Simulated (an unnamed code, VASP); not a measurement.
One calculation of AlCu3, two programs

Contents of INCAR:

```
PREC = Accurate ; ENCUT = 520
EDIFF = 1E-6 ; ISMEAR = 0
SIGMA = 0.1 ; LREAL = F
LASPH = T ; NELM = 100
ALGO = Fast ; ISIF = 2
LWAVE = F ; LCHARG = T
GGA = PE ; LELF = T
LVHAR = T ; NBANDS = 26
```

Contents of KPOINTS:

```
regular mesh
0
Gamma
  12 12 12
```

File POSCAR:

```
AlCu3
1.0
    3.8093882127      0.2182426002      0.2182426002
    0.2182426002      3.8093882127     -0.2182426002
    0.2182426002     -0.2182426002      3.8093882127
Al Cu
1 3
Direct
    0.0000000000      0.0000000000      0.0000000000
    0.5000000000      0.5000000000      0.0000000000
    0.5000000000      0.0000000000      0.5000000000
    0.0000000000      0.5000000000      0.5000000000
```

Input for the unnamed code:

```yaml
crystal:
  lattice:
    - [3.8093882127, 0.2182426002, 0.2182426002]
    - [0.2182426002, 3.8093882127, -0.2182426002]
    - [0.2182426002, -0.2182426002, 3.8093882127]
  atoms:
    - { symbol: Al, position: [0.0, 0.0, 0.0] }
    - { symbol: Cu, position: [0.5, 0.5, 0.0] }
    - { symbol: Cu, position: [0.5, 0.0, 0.5] }
    - { symbol: Cu, position: [0.0, 0.5, 0.5] }
basis:
  ecutwfc: 420
kpoints:
  mp_grid: { grid: [12, 12, 12] }
hamiltonian:
  xc: pbe
scf:
  occupations: { method: gaussian, width: 0.1 }
output:
  forces: true
  stress: true
  eigenvalues: true
  populations: true
```

Alike in both runs: task single point; functional PBE; k mesh 12 × 12 × 12; occupations gaussian, width 0.1 eV; no spin polarisation.

|  | VASP | unnamed code |
| --- | --- | --- |
| version | VASP 6.6.1 | unnamed code |
| potentials or method | VASP PAW PBE potentials, release 64 (Al, Cu) | scalar-relativistic, plane waves, PAW |
| plane-wave cutoff (eV) | 520 | 420 |
| valence electrons in the cell | 36 | 60 |

|  | VASP | unnamed code | unnamed code less VASP |
| --- | --- | --- | --- |
| gap on the k mesh at the Fermi level (eV) | none | none | - |
| pressure (GPa) | -5.9 | -6.1 | -0.13 |
| largest component of the traceless stress (GPa) | 5.84 | 5.85 | +0.003 |

A gap of «none» marks a metal or a gap that the smearing closes. The two sets of potentials don't hold the same shells in valence.
